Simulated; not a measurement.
Input of a run:

input.yaml

```yaml
crystal:
  lattice:
    - [0.0, 2.88574, 5.115665]
    - [2.630497, 0.0, 5.115665]
    - [2.630497, 2.88574, 0.0]
  atoms:
    - { symbol: Ge, position: [0.72649, 0.27351, 0.72649] }
    - { symbol: Ge, position: [0.27351, 0.72649, 0.27351] }
    - { symbol: Ge, position: [0.218133, 0.218133, 0.781867] }
    - { symbol: Ge, position: [0.781867, 0.781867, 0.218133] }
hamiltonian:
  xc: pbesol
  pseudopotentials: { kind: paw }
kpoints:
  mp_grid: { grid: [7, 7, 7] }
scf:
  occupations: { method: fermi_dirac, width: 0.05 }
output:
  forces: true
  stress: true
  eigenvalues: true
relax:
  f_tol: 0.01
  max_steps: 40
  cell: { stress_tol: 0.05, p_target: 30.0 }
```

Potentials or basis: built-in PAW.

Run with:

```sh
$ dft run input.yaml --threads 2 --pin off --max-ram 5632MiB --backend cpu --events-out ev --progress --plain --runs-dir out
```

Estimate the space group after relaxing (to 0.05 Å).

Fmmm (No. 69).

What does it give for the relaxed cell?

a = 5.267 Å, b = 5.167 Å, c = 3.589 Å, α = 71.38°, β = 68.39°, γ = 40.22°.

Predict the relaxed volume.

14.63 Å³/atom.

Forces on the atoms (eV/Å):
```
Ge   0.000 -0.001  0.000
Ge   0.000  0.001  0.000
Ge   0.000  0.000  0.005
Ge   0.000  0.000 -0.005
```

Caveat: the volume moved by over 15 %; the plane-wave basis is chosen anew once the cell has moved, so the energies of steps on either side of that aren't comparable; the PAW data sets come from PBE, with cores solved anew for the run's functional, which leaves a small shift of forces and pressure.

The PBEsol cell relaxation behind this (4 atoms in its input) took 22 s of wall time on 2 threads of Intel Xeon 6975P-C (Granite Rapids), with a peak memory of 0.51 GiB. The host was shared, and the program was a development build.
